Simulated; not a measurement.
**WO$_{3}$: what symmetry allows forces and stress to be**

```yaml
crystal:
  lattice:
    - [3.72403, -0.07007, -0.07612]
    - [-0.07007, 3.72403, -0.07612]
    - [-0.07612, -0.07612, 3.75912]
  atoms:
    - { symbol: W, position: [0.00507, 0.00507, 0.99153] }
    - { symbol: O, position: [0.99561, 0.99561, 0.49646] }
    - { symbol: O, position: [0.99907, 0.50026, 0.00601] }
    - { symbol: O, position: [0.50026, 0.99907, 0.00601] }
```

Level of theory: DFT PBE, scalar-relativistic, plane waves, PAW.

Plane waves to 420 eV, a k mesh through Γ of 8×8×8 on the computed 4-atom cell and Gaussian smearing (0.02 eV); no spin polarisation.

This distorted cell has space group Cm, with 2 operations.

Problem. Without a calculation: in which directions can each atom feel a force?

Solution. A force must be left unchanged by every operation that keeps its atom in place, so it lies in the space that those operations leave fixed. Atoms that the group maps onto each other feel forces of one size.
```
atom site symmetry operations at the site equivalent to atom allowed force (Cartesian)
  W1              m                       2                   1  in the plane normal to (-0.71, 0.71, 0.00)
  O2              m                       2                   2  in the plane normal to (-0.71, 0.71, 0.00)
  O3              1                       1                   3                               any direction
  O4              1                       1                   3                               any direction
```

That leaves 7 independent force components of 12, tied by 2 conditions that the forces sum to zero, so 5 remain. A relaxation in this cell that keeps the symmetry moves the atoms in these directions alone.

Problem. And the stress tensor?

Solution. It must be invariant under the point group, which leaves 4 independent components: xx = yy, yz = xz.

Problem. Do the computed values obey this?

Solution. Yes. Forces (eV/Å):
```
W1   0.186  0.186 -0.483
O2  -0.011 -0.011  0.573
O3  -0.048 -0.127 -0.045
O4  -0.127 -0.048 -0.045
```

Stress (GPa, compression positive, xx yy zz yz xz xy): 21.62 21.62 15.07 2.40 2.40 2.18. The program imposes the same operations on density, forces and stress, so this confirms the analysis and is no independent test of the calculation.

Spin–orbit coupling is left out, which can shift energies with elements as heavy as these.

This form isn't the usual stable structure of the compound.

The PBE single point behind this (4 atoms in its input) took 24 s of wall time on one thread (processor not recorded). Command: `dft run input.yaml --threads 1 --pin off --max-ram 1331MiB --backend cpu --events-out ev --progress --plain --runs-dir out`. The program was a development build.
